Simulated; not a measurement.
Structure: a 7-atom cell of CdGa2Se4 started from a crystallographic database, at its r2SCAN minimum. Space group I-4 (No. 82), tetragonal; conventional cell a = 5.810 Å, c = 10.830 Å, 26.11 Å³ an atom. Around Cd lie 4 Se at 2.66 Å; around Ga lie 4 Se at 2.42 Å; around Se lie 2 Ga at 2.42 Å and 1 Cd at 2.66 Å.

```
Cd Ga Se
1.0
    -2.90491    2.90491    5.41495
     2.90491   -2.90491    5.41495
     2.90491    2.90491   -5.41495
Cd Ga Se
1 2 4
Cartesian
  0.0000 0.0000 0.0000
  0.0000 2.9049 2.7075
  0.0000 0.0000 5.4149
  1.5808 1.5297 1.4897
  -1.3752 1.3242 3.9253
  1.3242 1.3752 6.9046
  4.2801 1.5808 -1.4897
```

The questions ask for values computed with an electronic-structure code on this geometry. Calculated for a static, non-magnetic cell.

Given (6×6×6 mesh): The PBE gap is direct at Γ: 1.47 eV.

(1) Estimate the gap with LDA on 6×6×6.

(2) Estimate the gap with r2SCAN on 6×6×6.

(3) Estimate the gap with HSE06 on 4×4×4.

(4) Estimate the gap with Hartree-Fock on 4×4×4.

(5) Order these levels by the gap that they give, smallest first.
A. HSE06
B. DDH-PBE0
C. PBE0
D. Hartree-Fock
E. r2SCAN
F. PBE
G. LDA

(6) Roughly how does the cost of the DDH-PBE0 run (4×4×4) compare with r2SCAN's (6×6×6)?

(7) What are ε∞ and the Born charges with PBE?

## Answers

(1) The LDA gap is direct at Γ: 1.23 eV. The gap differs by -0.24 eV from PBE's.

(2) The r2SCAN gap is direct at Γ: 1.95 eV. The gap differs by +0.48 eV from PBE's.

(3) The HSE06 gap is direct at Γ: 2.40 eV. The gap differs by +0.93 eV from PBE's.

(4) Hartree-Fock gives a direct gap of 8.53 eV at Γ. The gap differs by +7.06 eV from PBE's.

(5) G (1.23 eV), F (1.47 eV), E (1.95 eV), B (2.29 eV), A (2.40 eV), C (3.02 eV), D (8.53 eV).

(6) About 15 times as much (16 core-minutes against 60 core-seconds, on 4 threads of Intel(R) Xeon(R) Platinum 8375C CPU @ 2.90GHz (Ice Lake), on a shared host).

(7) ε∞: 7.31 along x and y, 7.36 along z. Born charges, averaged over directions: Cd +2.28, Ga +2.59 to +2.65, Se -1.88 e.

Spin-orbit coupling is left out.
